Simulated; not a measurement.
NbRu:

```
CELL_PARAMETERS angstrom
3.00000 0.00000 0.00000
0.00000 3.00000 0.00000
0.00000 0.00000 3.38000
ATOMIC_POSITIONS crystal
Ru 0.50000 0.50000 0.50000
Nb 0.00000 0.00000 0.00000
```

Base run:

* Program: an electronic-structure code
* Functional: r2SCAN
* Potentials or basis: all-electron LAPW, scalar-relativistic
* Cutoff: 256 eV (chosen from the basis error)
* Basis error allowed: 0.001 eV/atom
* k mesh: 9 × 9 × 8
* Occupations: fermi-dirac, width 0.05 eV
* Spin: no spin polarisation

Its results: pressure 9.8 GPa.

Question: The run is repeated on the same cell with these changes: functional from r2SCAN to PBEsol. What comes out?

Answer: Pressure 4.6 GPa.

Of two timed runs behind this, the shorter took 33 s of wall time and the longer 84 s, on one thread of AMD EPYC 7R43 (Zen 3) or Intel Xeon at 2.5 GHz (Skylake/Cascade Lake). Shared hosts; development build.
